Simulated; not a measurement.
TiCo3, 4 atoms in the cell. The typed cell holds 4 atoms: a = 3.571 Å, b = 3.571 Å, c = 3.571 Å, α = 90.00°, β = 90.00°, γ = 90.00°.  The cell isn't the ideal one: atoms moved at random, drawn with an rms of 0.05 Å.

| Item | Value |
| --- | --- |
| Program | unnamed code |
| Task | single point |
| Functional | PBE |
| Potentials or basis | all-electron LAPW, scalar-relativistic |
| Cutoff | 318 eV (chosen from the basis error) |
| Basis error allowed | 0.001 eV/atom |
| k mesh | 8 × 8 × 8 |
| Occupations | fermi-dirac, width 0.05 eV |
| Spin | collinear spin, ferromagnetic start |
| Starting moments | [2.0, 2.0, 2.0, 1.0] μB |

Potentials or basis: all-electron LAPW, scalar-relativistic.

Command:

```bash
$ dft run input.yaml --threads 4 --pin off --max-ram 12288MiB --backend cpu --events-out ev --progress --plain --runs-dir out
```

Hardware: 4 threads of Arm Neoverse V2, on a shared host.

Question: Estimate the wall time of this run.

Answer: It took 5 min on 4 threads of Arm Neoverse V2, with other jobs on the host, peak memory 2.5 GiB. Counts: scf iterations 16, plane waves 587, k points 260, bands 46.
